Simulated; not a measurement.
**Relaxation: CsBrF6**

Input:

```yaml
crystal:
  lattice:
    - [5.31159723, 0.0, 0.0]
    - [-0.60137808, 5.27744326, 0.0]
    - [-0.60137808, -0.67380156, 5.23425541]
  atoms:
    - { symbol: F, position: [0.0778, 0.8089, 0.7042] }
    - { symbol: F, position: [0.7042, 0.0778, 0.8089] }
    - { symbol: F, position: [0.8089, 0.7042, 0.0778] }
    - { symbol: F, position: [0.9222, 0.1911, 0.2958] }
    - { symbol: F, position: [0.2958, 0.9222, 0.1911] }
    - { symbol: F, position: [0.1911, 0.2958, 0.9222] }
    - { symbol: Cs, position: [0.5, 0.5, 0.5] }
    - { symbol: Br, position: [0.0, 0.0, 0.0] }
  symmetry: { tolerance: 0.0003 }
kpoints:
  mp_grid: { grid: [4, 4, 4], shift: [0, 0, 0] }
magnetization:
  spin_polarized: false
scf:
  occupations: { method: fermi_dirac }
  lower_state_search: "off"
hamiltonian:
  pseudopotentials: { kind: paw }
  xc: pbe
basis:
  ecutwfc: 420
  fft_grid_basis: typed
relax:
  max_steps: 80
output:
  forces: true
  stress: true
  eigenvalues: true
  bader: true
  populations: true
  elf: true
  write_potential: true
  volumetric_format: npy
  dos:
    e_range: [-12, 8]
    de: 0.05
    projected: { site_lists: { Br: [Br], Cs: [Cs], F: [F] } }
  write_density: true
checkpoint:
  read: saved_state
```

Run with:

```bash
dft run input.yaml --threads 2 --pin off --max-ram 2560MiB --backend cpu --events-out ev --progress --plain --runs-dir out
```

Origin of the cell: a database entry, scaled a little.

The smearing width isn't typed, so it takes its default of 0.1 eV.

The saved state is a converged single point of the same cell.

Steps:

```csv
step,ΔF (meV/atom),max force component (eV/Å),SCF iterations,step was
1,0.0,0.238,5,accepted
2,-1.2,0.086,4,accepted
3,-1.4,0.002,5,accepted
4,-1.4,0.002,3,accepted
```

Step 1, with forces in eV/Å:

```xyz
8
Lattice="5.312 0.000 0.000 -0.601 5.277 0.000 -0.601 -0.674 5.234" Properties=species:S:1:pos:R:3:forces:R:3 pbc="T T T" step=1
F    -0.497    3.794    3.686    0.099   -0.129   -0.229
F     3.207   -0.134    4.234   -0.220    0.075   -0.157
F     3.826    3.664    0.407   -0.139   -0.238    0.054
F     4.606    0.809    1.548   -0.099    0.129    0.229
F     0.902    4.738    1.000    0.220   -0.075    0.157
F     0.283    0.940    4.827    0.139    0.238   -0.054
Cs    2.054    2.302    2.617    0.000    0.000    0.000
Br    0.000    0.000    0.000    0.000    0.000    0.000
```

Step 2, with forces in eV/Å:

```xyz
8
Lattice="5.312 0.000 0.000 -0.601 5.277 0.000 -0.601 -0.674 5.234" Properties=species:S:1:pos:R:3:forces:R:3 pbc="T T T" step=2
F    -0.494    3.786    3.681    0.036   -0.049   -0.083
F     3.203   -0.132    4.225   -0.080    0.028   -0.059
F     3.818    3.659    0.408   -0.053   -0.086    0.020
F     4.603    0.818    1.553   -0.036    0.049    0.083
F     0.905    4.736    1.009    0.080   -0.028    0.059
F     0.291    0.944    4.826    0.053    0.086   -0.020
Cs    2.054    2.302    2.617    0.000    0.000    0.000
Br    0.000    0.000    0.000    0.000    0.000    0.000
```

Step 4, with forces in eV/Å:

```xyz
8
Lattice="5.312 0.000 0.000 -0.601 5.277 0.000 -0.601 -0.674 5.234" Properties=species:S:1:pos:R:3:forces:R:3 pbc="T T T" step=4
F    -0.493    3.779    3.680    0.001   -0.002   -0.001
F     3.203   -0.131    4.218    0.000    0.001   -0.002
F     3.810    3.657    0.409   -0.002   -0.001    0.001
F     4.601    0.825    1.555   -0.001    0.002    0.001
F     0.906    4.735    1.016    0.000   -0.001    0.002
F     0.298    0.946    4.826    0.002    0.001   -0.001
Cs    2.054    2.302    2.617    0.000    0.000    0.000
Br    0.000    0.000    0.000    0.000    0.000    0.000
```

| Quantity | Value |
| --- | --- |
| Free energy lowered by | 1.4 meV/atom |
| Final pressure | 1.17 GPa |
| Relaxation steps listed | 4 |
| Gap on the mesh | 4.00 eV |

Caveats: the SCF threshold is looser than advised for a stress; the relaxation held the start's symmetry, so the end may be a saddle point.

It ran for 62 s on 2 threads of AMD EPYC 7R43 64-Core Processor (Zen 3), with other jobs on the host, peak memory 0.5 GiB, from a saved density.
